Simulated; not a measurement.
**TiNi: the effect of functional**

TiNi:

```
Ni Ti
1.0
     3.04667    0.00000    0.00000
     0.00000    3.04667    0.00000
     0.00000    0.00000    3.04667
Ni Ti
1 1
Direct
  0.00000 0.00000 0.00000
  0.50000 0.50000 0.50000
```

The cell comes from a database or a generator and needn't be the stable form of this composition.

The cell isn't the ideal one: volume scaled by 1.06.

Alike in all runs:

```yaml
Program: an electronic-structure code
Task: single point
Potentials_or_basis: all-electron LAPW, scalar-relativistic
Basis_error_allowed: 0.001 eV/atom
k_mesh: 9 × 9 × 9
Occupations: fermi-dirac, width 0.05 eV
Spin: collinear spin, ferromagnetic start
Starting_moments: "[1.0, 1.0] μB"
```

Question: One run gave: pressure -11.4 GPa; moment 0.00 μB. Which functional did it use?
A. r2SCAN
B. PBEsol
C. LDA

Answer: B.

| functional | cutoff | pressure (GPa) | moment (μB) |
| --- | --- | --- | --- |
| LDA | 267 eV (chosen from the basis error) | -16.5 | 0.00 |
| PBEsol | 267 eV (chosen from the basis error) | -11.4 | 0.00 |
| r2SCAN | 268 eV (chosen from the basis error) | -8.4 | 0.70 |

Caveats: the starting moments weren't kept (some runs).

Wall times with 2 atoms in the input: LDA single point, 7.3 s; PBEsol single point, 8.9 s; r2SCAN single point, 21 s. They ran on 2 threads of Intel Xeon 6975P-C (Granite Rapids). Each time covers all that its run computed. The hosts were shared, and the program was a development build.
